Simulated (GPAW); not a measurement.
TiTeSe, 3 atoms in the cell. The structure is trigonal, space group P3m1 (No. 156). The conventional cell has a = 3.685 Å, b = 3.685 Å, c = 6.635 Å, α = 90.00°, β = 90.00°, γ = 120.00°. Te (site symmetry 3m) has 3 Ti at 2.79 Å as nearest neighbours. Around Se (site symmetry 3m) lie 3 Ti at 2.54 Å. Around Ti (site symmetry 3m) lie 3 Se at 2.54 Å and 3 Te at 2.79 Å. The cell comes from a database or a generator and needn't be the stable form of this composition.

| Property | Result |
| --- | --- |
| Program | GPAW 26.7.0 |
| Task | single point |
| Functional | PBEsol |
| Potentials or basis | PAW data sets generated in the run's folder for this functional |
| Cutoff | 600 eV |
| Basis | pw |
| k mesh | 8 × 8 × 4 |
| Occupations | fermi-dirac, width 0.05 eV |
| Spin | no spin polarisation |
| Maxiter | 150 |

Potentials or basis: PAW data sets generated in the run's folder for this functional, pw.

Run with:

```sh
$ gpaw-setup -f PBEsol Se Te Ti
$ OMP_NUM_THREADS=1 python run.py
```

Hardware: 1 thread of Arm Neoverse V2, on a shared host.

Problem. Estimate the wall time of this run.

Solution. It took 41 s on 1 thread of Arm Neoverse V2, with other jobs on the host, peak memory 0.21 GiB. Counts: scf iterations 11, plane waves 2625, bands 24, k points 35.
